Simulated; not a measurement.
# FeSi2: pressure against volume

An exercise on one series of results from a longer session: the logs are not shown, and one member is left open.

Method: DFT PBE, scalar-relativistic.

### The starting structure

The structure is tetragonal, space group P4/mmm (No. 123). Conventional cell: a = 2.684 Å, b = 2.684 Å, c = 5.128 Å, α = 90.00°, β = 90.00°, γ = 90.00°. Around Fe (site symmetry 4/mmm) lie 8 Si at 2.35 Å and 4 Fe at 2.68 Å. Si (site symmetry 4mm) has 4 Fe at 2.35 Å and 6 Si at 2.36 to 2.77 Å as nearest neighbours.

Coordinates:

```xyz
3
Lattice="2.6840 0.0000 0.0000 0.0000 2.6840 0.0000 0.0000 0.0000 5.1280" Properties=species:S:1:pos:R:3 pbc="T T T"
Fe    0.0000    0.0000    0.0000
Si    1.3420    1.3420    1.3846
Si    1.3420    1.3420    3.7434
```

Atoms are numbered in the order of the input: Fe1, Si2, Si3.

The first run:

input.yaml reads:

```yaml
crystal:
  lattice:
    - [2.6292091158, 0.0, 0.0]
    - [0.0, 2.6292091158, 0.0]
    - [0.0, 0.0, 5.0233175655]
  atoms:
    - { symbol: Fe, position: [0.0, 0.0, 0.0], spin: 3.0 }
    - { symbol: Si, position: [0.5, 0.5, 0.27] }
    - { symbol: Si, position: [0.5, 0.5, 0.73] }
magnetization:
  spin_polarized: true
kpoints:
  mp_grid: { grid: [14, 14, 7] }
  band_path:
    path:
      - [0.0, 0.0, 0.0]
      - [0.0, 0.5, 0.0]
      - [0.5, 0.5, 0.0]
      - [0.0, 0.0, 0.0]
      - [0.0, 0.0, 0.5]
      - [0.0, 0.5, 0.5]
      - [0.5, 0.5, 0.5]
      - [0.0, 0.0, 0.5]
      - [0.0, 0.5, 0.0]
    npoints: 5
scf:
  occupations: { method: fermi_dirac, width: 0.08 }
hamiltonian:
  xc: pbe
  pseudopotentials: { kind: all_electron, lapw: { basis_error: 0.0005 } }
output:
  forces: true
  stress: true
  eigenvalues: true
```

The run is started by

```console
$ dft run input.yaml --threads 1 --pin off --max-ram 6144MiB --backend cpu --events-out ev --progress --plain --runs-dir out
```

Among the steps run: Volume × 0.94, LAPW; Volume × 0.94, PAW; Volume × 0.94, crystal datasets; Volume × 0.98, LAPW; Volume × 0.98, PAW; Volume × 0.98, crystal datasets; Volume × 1.01, LAPW; Volume × 1.01, PAW; Volume × 1.01, crystal datasets; Volume × 1.04, LAPW; Volume × 1.04, PAW; Volume × 1.04, crystal datasets.

One of the session's tables, all rows but one given; the rest of the session is left out.

It belongs to the step «The equation of state». 

| method | volume (Å³/atom) | pressure (GPa) | largest force (eV/Å) |
| --- | --- | --- | --- |
| LAPW | 11.575 | 18.16 | 0.822 |
| LAPW | 12.068 | 7.99 | 0.577 |
| LAPW | 12.437 | 1.68 | 0.415 |
| LAPW | 12.806 | -3.67 | 0.268 |
| PAW | 11.575 | ? | ? |
| PAW | 12.068 | 7.98 | 0.577 |
| PAW | 12.437 | 1.66 | 0.415 |
| PAW | 12.806 | -3.70 | 0.269 |
| crystal datasets | 11.575 | 18.17 | 0.823 |
| crystal datasets | 12.068 | 8.00 | 0.578 |
| crystal datasets | 12.437 | 1.68 | 0.415 |
| crystal datasets | 12.806 | -3.67 | 0.269 |

**Question.** Estimate the row for PAW, 11.575.

As computed: pressure (GPa): 18.15; largest force (eV/Å): 0.821. In the column «pressure (GPa)» it lies between crystal datasets, 12.068 (8.00) and LAPW, 11.575 (18.16).

To keep in mind: Shape and positions are held, so a fully relaxed modulus can be lower. Warnings in the runs' records: seeded moment not kept, crystal datasets made.

Run times: 12 timed runs behind this (inputs of 3 atoms) needed 13 s to 1.9 min of wall time each (median 39 s), on one thread of Intel Xeon Platinum 8488C (Sapphire Rapids). The hosts were shared with other jobs. The program was a development build.
